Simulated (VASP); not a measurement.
# WS2 in VASP: further runs, part 2 of 2

VASP 6.6.1. The steps go on from the part before.

### Step 3. Phonons, PBE+D3(BJ)

This run uses another cell than the first one, of 28.65 Å³/atom, 1.017 times its volume.

POSCAR

```
WS2
1.0
    3.1554631172     -0.0000000000      0.0000000000
   -1.5777315586      2.7327112162      0.0000000000
    0.0000000000      0.0000000000     39.8750000000
  S               W
     8     4
Direct
     0.3333333300000021    0.6666666699999979    0.2316044630110179
     0.3333333300000021    0.6666666699999979    0.3106578453453793
     0.6666666699999979    0.3333333300000021    0.3842479482853370
     0.6666666699999979    0.3333333300000021    0.4632200961948085
     0.3333333300000021    0.6666666699999979    0.5367799038051917
     0.3333333300000021    0.6666666699999979    0.6157520517146629
     0.6666666699999979    0.3333333300000021    0.6893421546546209
     0.6666666699999979    0.3333333300000021    0.7683955369889823
     0.6666666699999979    0.3333333300000021    0.2711559727407579
     0.3333333300000021    0.6666666699999979    0.4237330110559721
     0.6666666699999979    0.3333333300000021    0.5762669889440278
     0.3333333300000021    0.6666666699999979    0.7288440272592422
```

INCAR.step1

```
SYSTEM = WS2
ALGO = Normal
EDIFF = 1E-8
EDIFFG = -0.002
ENCUT = 600
GGA = PE
IBRION = 2
ISIF = 2
ISMEAR = 0
IVDW = 12
KPAR = 8
LASPH = .True.
LATTICE_CONSTRAINTS = .TRUE. .TRUE. .FALSE.
LCHARG = .False.
LREAL = .False.
LWAVE = .False.
NELM = 80
NSW = 40
PREC = Accurate
SIGMA = 0.03
```

INCAR.step2

```
SYSTEM = WS2
ALGO = Normal
EDIFF = 1E-8
ENCUT = 600
GGA = PE
IBRION = 6
ISIF = 2
ISMEAR = 0
IVDW = 12
KPAR = 8
LASPH = .True.
LATTICE_CONSTRAINTS = .TRUE. .TRUE. .FALSE.
LCHARG = .False.
LREAL = .False.
LWAVE = .False.
NELM = 80
NFREE = 2
NSW = 1
POTIM = 0.015
PREC = Accurate
SIGMA = 0.03
```

KPOINTS

```
k-points
0
Gamma
  12 12 1
  0 0 0
```

Potentials or basis: VASP PAW PBE potentials, release 64 (S, W_sv).

On the command line:

```console
$ cat potpaw_PBE.64/S/POTCAR potpaw_PBE.64/W_sv/POTCAR > POTCAR
$ cp INCAR.step1 INCAR
$ mpirun -np 8 vasp_std > vasp.out
$ cp CONTCAR POSCAR
$ cp INCAR.step2 INCAR
$ mpirun -np 8 vasp_std > vasp.out
```

OUTCAR:

```text
SYSTEM = WS2
   EDIFF = 1E-8
   ENCUT = 600
   GGA = PE
   IBRION = 6
   ISIF = 2
   ISMEAR = 0
   IVDW = 12
   LASPH = .True.
   LREAL = .False.
   NELM = 80
   NFREE = 2
   NSW = 1
   POTIM = 0.015
   PREC = Accurate
 IVDW          = 12

 ion  position               nearest neighbor table
   1  0.333  0.667  0.232-   9 2.41   9 2.41   9 2.41
   2  0.333  0.667  0.311-   9 2.41   9 2.41   9 2.41
   3  0.667  0.333  0.384-  10 2.41  10 2.41  10 2.41
   4  0.667  0.333  0.463-  10 2.41  10 2.41  10 2.41
   5  0.333  0.667  0.537-  11 2.41  11 2.41  11 2.41
   6  0.333  0.667  0.616-  11 2.41  11 2.41  11 2.41
   7  0.667  0.333  0.689-  12 2.41  12 2.41  12 2.41
   8  0.667  0.333  0.768-  12 2.41  12 2.41  12 2.41
   9  0.667  0.333  0.271-   2 2.41   2 2.41   2 2.41   1 2.41   1 2.41   1 2.41
  10  0.333  0.667  0.424-   4 2.41   4 2.41   4 2.41   3 2.41   3 2.41   3 2.41
  11  0.667  0.333  0.576-   5 2.41   5 2.41   5 2.41   6 2.41   6 2.41   6 2.41
  12  0.333  0.667  0.729-   7 2.41   7 2.41   7 2.41   8 2.41   8 2.41   8 2.41

  LATTYP: Found a hexagonal cell.
 ALAT       =     3.1554631172
 C/A-ratio  =    12.6368138428

  Lattice vectors:

 A1 = (   3.1554631172,   0.0000000000,   0.0000000000)
 A2 = (  -1.5777315586,   2.7327112162,   0.0000000000)
 A3 = (   0.0000000000,   0.0000000000,  39.8750000000)

Analysis of symmetry for initial positions (statically):
=====================================================================
 Subroutine PRICEL returns:
 Original cell was already a primitive cell.

 Routine SETGRP: Setting up the symmetry group for a
 hexagonal supercell.

 Subroutine GETGRP returns: Found 12 space group operations
 (whereof 12 operations were pure point group operations)
 out of a pool of 24 trial point group operations.

The static configuration has the point symmetry D_3d.

Analysis of symmetry for dynamics (positions and initial velocities):
=====================================================================
 Subroutine PRICEL returns:
 Original cell was already a primitive cell.

 Routine SETGRP: Setting up the symmetry group for a
 hexagonal supercell.

 Subroutine GETGRP returns: Found 12 space group operations
 (whereof 12 operations were pure point group operations)
 out of a pool of 24 trial point group operations.

The dynamic configuration has the point symmetry D_3d.

 Subroutine INISYM returns: Found 12 space group operations
 (whereof 12 operations are pure point group operations),
 and found     1 'primitive' translations

----------------------------------------------------------------------------------------

                                     Primitive cell

  volume of cell :     343.8409

  direct lattice vectors                    reciprocal lattice vectors
     3.155463117  0.000000000  0.000000000     0.316910692  0.182968474  0.000000000
    -1.577731559  2.732711216  0.000000000     0.000000000  0.365936947  0.000000000
[... 115 lines left out ...]
   EFERMI_NEDOS =   21; number of points for ismear=-14 and -15
   IALGO  =     38    algorithm
   IMIX   =      4    mixing-type and parameters
     AMIX     =   0.40;   BMIX     =  1.00
     AMIX_MAG =   1.60;   BMIX_MAG =  1.00
  volume/ion in A,a.u.               =      28.65       193.36
  Fermi-wavevector in a.u.,A,eV,Ry     =   1.098922  2.076661 16.430790  1.207629
  Thomas-Fermi vector in A             =   2.235308
   LORBIT       =      0    0 simple, 1 ext, 2 COOP (PROOUT), +10 PAW based schemes
   GGA     = PE    functional components
   LHFCALC =     F    Hartree Fock is set to
   AEXX    =    0.0000 exact exchange contribution
   IVDW    =    12    specifies the selected vdW correction
   LEPSILON=     F    determine dielectric tensor
   LRPA    =     F    only Hartree local field effects (RPA)
 finite differences with symmetry
 non-spin polarized calculation
 Gauss-broadening in eV      SIGMA  =   0.03
  energy-cutoff  :      600.00
  volume of cell :      343.84
 maximum number of plane-waves:     11515
 NGX is ok and might be reduce to    28
   NGX = 13   NGY = 13   NGZ =159

--------------------------------------- Ionic step        1  -------------------------------------------

 number of electron     103.9999996 magnetization

 Free energy of the ion-electron system (eV)
  ---------------------------------------------------
  ext. energy  EPLUGINS =         0.00000000
  ---------------------------------------------------
  free energy    TOTEN  =       -94.45830655 eV

  energy without entropy =      -94.45830655  energy(sigma->0) =      -94.45830655

------------------------ aborting loop because EDIFF is reached ----------------------------------------

 Edisp (eV)   -4.81901

 E8    (eV) :    -2.0584
[... 135 lines left out ...]
  FREE ENERGIE OF THE ION-ELECTRON SYSTEM (eV)
  ---------------------------------------------------
  free  energy   TOTEN  =       -99.2761548672 eV

  energy  without entropy=      -99.2761548672  energy(sigma->0) =      -99.27615487

[... ionic steps 4 to 22 ...]

--------------------------------------- Ionic step       23  -------------------------------------------

 number of electron     103.9999996 magnetization

------------------------ aborting loop because EDIFF is reached ----------------------------------------
[... 95 lines left out ...]
--------------------------------------- Ionic step       25  -------------------------------------------

 number of electron     103.9999996 magnetization

 Free energy of the ion-electron system (eV)
  ---------------------------------------------------
  ext. energy  EPLUGINS =         0.00000000
  ---------------------------------------------------
  free energy    TOTEN  =       -94.45464021 eV

  energy without entropy =      -94.45464021  energy(sigma->0) =      -94.45464021

 E-fermi :   2.9839     XC(G=0):  -7.0152

 val. band max:        2.6649235389   @ k =   0.0000   0.0000   0.0000
 cond. band min:       3.7287657902   @ k =   0.1667   0.1667   0.0000
 fundamental gap:      1.0638422513
 Fermi energy:         2.9838736679

 k-point     1 :       0.0000    0.0000    0.0000
  band No.  band energies     occupation
      1     -71.9189      2.00000
      2     -71.9154      2.00000
      3     -71.9092      2.00000
      4     -71.8970      2.00000
      5     -36.1752      2.00000
      6     -36.1706      2.00000
[... 1267 lines left out ...]
  FREE ENERGIE OF THE ION-ELECTRON SYSTEM (eV)
  ---------------------------------------------------
  free  energy   TOTEN  =       -99.2736317813 eV

  energy  without entropy=      -99.2736317813  energy(sigma->0) =      -99.27363178

 INTERNAL STRAIN TENSORS FROM DISPLACED ATOMS
 ============================================

 INTERNAL STRAIN TENSOR FOR ION    1 for displacements in x,y,z  (eV/Angst):
          X           Y           Z          XY          YZ          ZX
  --------------------------------------------------------------------------------
  x     0.00000     0.00000     0.00000    -3.48864     0.00000    15.71623
  y    -3.48864     3.48864    -0.00000     0.00000    15.71623     0.00000
  z    11.27439    11.27439    31.41455     0.00000     0.00000     0.00000
[... 8 lines left out ...]
 INTERNAL STRAIN TENSOR FOR ION   12 for displacements in x,y,z  (eV/Angst):
          X           Y           Z          XY          YZ          ZX
  --------------------------------------------------------------------------------
  x     0.00000     0.00000     0.00000    -7.00871     0.00000    -0.21345
  y    -7.00871     7.00871     0.00000     0.00000    -0.21345     0.00000
  z    -0.04263    -0.04263    -0.23007     0.00000    -0.00000     0.00000

 Eigenvectors and eigenvalues of the dynamical matrix
   1 f  =   13.098517 THz    82.300408 2PiTHz  436.919487 cm-1    54.171088 meV
   2 f  =   13.054190 THz    82.021894 2PiTHz  435.440904 cm-1    53.987767 meV
   3 f  =   12.996729 THz    81.660857 2PiTHz  433.524216 cm-1    53.750128 meV
   4 f  =   12.954545 THz    81.395810 2PiTHz  432.117124 cm-1    53.575671 meV
   5 f  =   12.533385 THz    78.749579 2PiTHz  418.068715 cm-1    51.833891 meV
   6 f  =   12.436755 THz    78.142437 2PiTHz  414.845495 cm-1    51.434263 meV
[... 25 lines left out ...]
  32 f  =    0.310456 THz     1.950656 2PiTHz   10.355713 cm-1     1.283944 meV
  33 f  =    0.310456 THz     1.950656 2PiTHz   10.355713 cm-1     1.283944 meV
  34 f/i=    0.000583 THz     0.003665 2PiTHz    0.019455 cm-1     0.002412 meV
  35 f/i=    0.002915 THz     0.018315 2PiTHz    0.097229 cm-1     0.012055 meV
  36 f/i=    0.002915 THz     0.018315 2PiTHz    0.097229 cm-1     0.012055 meV

 ELASTIC MODULI CONTR FROM IONIC RELAXATION (kBar)
 Direction    XX          YY          ZZ          XY          YZ          ZX
 --------------------------------------------------------------------------------
 XX        -283.8272   -193.4376   -662.0077     -0.0000      0.8511     -0.0000
 YY        -193.4376   -283.8272   -662.0077     -0.0000     -0.8511     -0.0000
 ZZ        -662.0077   -662.0077  -1931.8401     -0.0000     -0.0000     -0.0000
 XY          -0.0000     -0.0000     -0.0000    -45.1948      0.0000      0.8511
 YZ           0.8511     -0.8511     -0.0000      0.0000   -970.6550     -0.0000
 ZX          -0.0000     -0.0000     -0.0000      0.8511     -0.0000   -970.6545
 --------------------------------------------------------------------------------
```

Run time: 62 min. Hardware: 8 MPI ranks of Intel Xeon 6975P-C (Granite Rapids), shared host; peak memory 2.2 GiB.

What came out:

- Highest phonon frequency at Γ, LO-TO splitting left out: 437 cm⁻¹
- Dispersion energy per atom: -0.402 eV

Phonon frequencies in cm⁻¹ (negative: imaginary):
```csv
q point,frequencies
"(0.000, 0.000, 0.000)",0 0 0 10 10 19 20 20 26 26 35 46 291 291 291 291 292 292 294 294 350 350 350 350 350 350 350 350 411 412 415 418 432 434 435 437
```

Spin-orbit coupling is left out, which matters for the levels of W.
